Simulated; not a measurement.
LDA, PBE, PBEsol and r²SCAN on LuAs

```yaml
crystal:
  lattice:
    - [0.00000, 2.83819, 2.83819]
    - [2.83819, 0.00000, 2.83819]
    - [2.83819, 2.83819, 0.00000]
  atoms:
    - { symbol: Lu, position: [0.50000, 0.50000, 0.50000] }
    - { symbol: As, position: [0.00000, 0.00000, 0.00000] }
```

Atoms are numbered in the order listed.

Structure from Materials Project entry mp-2017 (possibly hypothetical), not relaxed further.

No spin–orbit coupling, which matters for the heavy atoms here.

One fixed cell is solved with several functionals by frozen-core PAW, scalar-relativistically. A positive pressure means that the functional wants a larger cell.

The PAW files were made with PBE; their cores are remade for each functional.

Numerical set-up: a Γ-centred 10×10×10 k mesh, Fermi–Dirac smearing of 0.08 eV, cutoff 500 eV, no spin polarisation; the PAW files were made with PBE, and the program remakes their frozen cores for this functional.

Cutoffs: r²SCAN 500 eV, LDA 420 eV, PBEsol 420 eV, PBE 420 eV.

| setting | P (GPa) | lowest level at Γ above −25 eV, from the valence-band top or, without a gap, the Fermi level (eV) |
| --- | --- | --- |
| r²SCAN | 0.00 | ? |
| LDA | -5.57 | -11.62 |
| PBEsol | ? | -11.61 |
| PBE | 0.86 | -11.62 |

Task: Give the missing entry: row "PBEsol", column "P (GPa)".

Result: -2.83.

Task: Give the missing entry: row "r²SCAN", column "lowest level at Γ above −25 eV, from the valence-band top or, without a gap, the Fermi level (eV)".

Result: -12.14.

Time and hardware: 4 timed runs behind this (inputs of 2 atoms) took 6.7 to 21 s of wall time each, on one thread of Arm Neoverse V2 (where recorded). Launch command of the longest: `dft run input.yaml --threads 1 --pin off --max-ram 2048MiB --backend cpu --events-out ev --progress --plain --runs-dir out`. Some hosts were shared, so the times are rough. The program was a development build.
